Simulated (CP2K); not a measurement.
## Th under changes of volume

One of the cells (35.408 Å³/atom); the others are scaled copies at fixed shape and fractional positions:

```
Th
1.0
     3.58294    0.00000    0.00000
    -1.19431    3.37803    0.00000
    -1.19431   -1.68901    2.92546
Th
1
Cartesian
  0.0000 0.0000 0.0000
```

This isn't the form of Th at room conditions, which is fcc.

- Program: CP2K 2026.2
- Functional: PBE
- Potentials or basis: GTH_POTENTIALS Th GTH-PBE-q12; DZVP-MOLOPT-SR-GTH basis
- Density cutoff: 6123 eV
- k mesh: 9 × 9 × 9
- Occupations: fermi-dirac, width 0.05 eV
- Spin: no spin polarisation

```tsv
volume (Å³/atom)	energy over the lowest point (meV/atom)	pressure (GPa)
33.325	0.00	-1.8
34.019	10.42	-2.8
34.713	24.71	-3.7
35.408	42.59	-4.5
36.102	?	?
36.796	88.19	-6.0
```

What does the run at 36.102 Å³/atom give?

Energy over the lowest point 63.82 meV/atom; pressure -5.3 GPa.

Worked out: A Birch-Murnaghan fit of order 3 (a polynomial in V^(-2/3)) to the other rows has no minimum within the range. It gives 63.83 meV/atom at 36.102 Å³/atom, against the run's 63.82, and -dE/dV = -5.3 GPa, against -5.3.

Energies are extrapolated to zero smearing.

Caveats: the basis of atomic orbitals isn't converged, which shifts pressures, moduli and gaps.

Run times: 6 timed runs behind this (PBE single point) took 78 to 91 s of wall time each (median 81 s), on 4 threads of Arm Neoverse V2. Launch command: `OMP_NUM_THREADS=4 cp2k.psmp -i th_eos.inp -o th_eos.out`. The hosts were shared, so the times are rough.
